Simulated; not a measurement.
TePtSe:

```xyz
3
Lattice="3.9077 0.0000 0.0000 -1.9538 3.3841 0.0000 0.0000 0.0000 5.3424" Properties=species:S:1:pos:R:3 pbc="T T T"
Pt    0.0000    2.2561    5.3023
Te    0.0000    0.0000    1.3496
Se    1.9538    1.1280    4.0330
```

The cell comes from a database or a generator and needn't be the stable form of this composition.

| Quantity | Value |
| --- | --- |
| Program | unnamed code |
| Task | relaxation of cell and atoms |
| Functional | PBEsol |
| Potentials or basis | built-in PAW earlier set |
| Cutoff | 640 eV (not typed: the program's choice for these potentials) |
| k mesh | 8 × 8 × 5 |
| Occupations | fermi-dirac, width 0.05 eV |
| Spin | no spin polarisation |

At the start: volume 23.55 Å³/atom.

Problem. Where does the relaxation end?

Solution. It ends after 8 steps and the volume is 21.83 Å³/atom (-7.3 %); space group P3m1 (No. 156, to 0.05 Å).

The path:
```tsv
step	energy change (eV)	largest force (eV/Å)	volume (Å³)
1	0.0000	0.1050	70.65
2	-0.0296	0.0705	64.87
3	-0.0515	0.0629	65.95
4	-0.0564	0.0467	65.25
5	-0.0566	0.0166	65.53
6	-0.0566	0.0101	65.48
7	-0.0566	0.0060	65.49
8	-0.0564	0.0060	65.49
```

Final structure:
```yaml
crystal:
  lattice:
    - [3.91247, 0.00000, 0.00000]
    - [-1.95624, 3.38830, 0.00000]
    - [0.00000, 0.00000, 4.94042]
  atoms:
    - { symbol: Pt, position: [0.33333, 0.66667, 0.99061] }
    - { symbol: Te, position: [0.00000, 0.00000, 0.26987] }
    - { symbol: Se, position: [0.66667, 0.33333, 0.73952] }
```

Caveat: the plane-wave basis is chosen anew once the cell has moved, so the energies of steps on either side of that aren't comparable; the PAW data sets come from PBE, with cores solved anew for the run's functional, which leaves a small shift of forces and pressure.

The PBEsol cell relaxation behind this (3 atoms in its input) took 2.4 min (wall time) on 2 threads of Intel Xeon at 2.5 GHz (Skylake/Cascade Lake), with a peak memory of 0.5 GiB. Launch command: `dft run input.yaml --threads 2 --pin off --max-ram 5632MiB --backend cpu --events-out ev --progress --plain --runs-dir out`. The host was shared, so the time is rough. The program was a development build.
